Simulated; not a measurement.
Crystal: BiBrO.

```xyz
6
Lattice="3.9160 0.0000 0.0000 0.0000 3.9160 0.0000 0.0000 0.0000 8.0770" Properties=species:S:1:pos:R:3 pbc="T T T"
Bi    1.9580    0.0000    6.8331
Bi    0.0000    1.9580    1.2439
Br    1.9580    0.0000    2.8027
Br    0.0000    1.9580    5.2743
O     1.9580    1.9580    0.0000
O     0.0000    0.0000    0.0000
```

Base run:

| Property | Result |
| --- | --- |
| Program | unnamed code |
| Functional | r2SCAN |
| Potentials or basis | all-electron LAPW, scalar-relativistic |
| Cutoff | 297 eV (chosen from the basis error) |
| Basis error allowed | 0.002 eV/atom |
| k mesh | 7 × 7 × 4 |
| Occupations | fermi-dirac, width 0.05 eV |
| Spin | no spin polarisation |

Its results: band gap on the k mesh 2.56 eV, indirect (least direct gap 2.76 eV); pressure 1.4 GPa; largest force 0.091 eV/Å.

Q: The run is repeated on the same cell with these changes: functional from r2SCAN to LDA. What comes out?

A: Band gap on the k mesh 2.05 eV, indirect (least direct gap 2.22 eV); pressure -2.6 GPa; largest force 0.192 eV/Å.

r2SCAN gives the wider gap, since meta-GGAs in the generalised Kohn-Sham scheme recover part of the derivative discontinuity.

Caveats: spin-orbit coupling is left out, which as a rule narrows the gap of such compounds by several tenths of an eV.

Wall time of the runs with 6 atoms in the input: LDA band structure, 39 s; r2SCAN band structure, 39 s. They ran on 4 threads of Intel Xeon Platinum 8375C (Ice Lake). Launch command: `dft run input.yaml --threads 4 --pin off --max-ram 12288MiB --backend cpu --events-out ev --progress --plain --runs-dir out`. This isn't a like-for-like benchmark. The hosts were shared, so the times are rough. The program was a development build.
